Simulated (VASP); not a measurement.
The system is CuPd.

```xyz
2
Lattice="2.9804 0.0000 0.0000 0.0000 2.9804 0.0000 0.0000 0.0000 2.9804" Properties=species:S:1:pos:R:3 pbc="T T T"
Cu    0.0000    0.0000    0.0000
Pd    1.4902    1.4902    1.4902
```

The cell comes from a database or a generator and needn't be the stable form of this composition.

- Program: VASP 6.6.1
- Task: relaxation of cell and atoms
- Functional: PBE
- Potentials or basis: VASP PAW PBE potentials, release 64 (Cu, Pd)
- Cutoff: 600 eV
- k mesh: 6 × 6 × 6
- Occupations: gaussian, width 0.1 eV
- Spin: no spin polarisation

At the start: pressure 6.3 GPa; volume 13.24 Å³/atom.

Question: Where does the relaxation end?

Answer: Over 3 steps the energy falls by 9.5 meV/atom and the volume is 13.74 Å³/atom (+3.8 %); space group Pm-3m (No. 221, to 0.05 Å).

The path:
| step | energy change (eV) | largest force (eV/Å) | pressure (GPa) | volume (Å³) |
| --- | --- | --- | --- | --- |
| 1 | 0.0000 | 0.0000 | 6.32 | 26.47 |
| 2 | -0.0015 | 0.0000 | -5.15 | 28.53 |
| 3 | -0.0191 | 0.0000 | -0.02 | 27.49 |

Final structure:
```
CELL_PARAMETERS angstrom
3.01791 0.00000 0.00000
0.00000 3.01791 0.00000
0.00000 0.00000 3.01791
ATOMIC_POSITIONS crystal
Cu 0.00000 0.00000 0.00000
Pd 0.50000 0.50000 0.50000
```

The PBE cell relaxation behind this (2 atoms in its input) took 15 s (wall time) on one MPI rank of AMD EPYC 9R45 (Zen 5). Command: `mpirun -np 1 vasp_std > vasp.out`. The host was shared, so the time is rough.
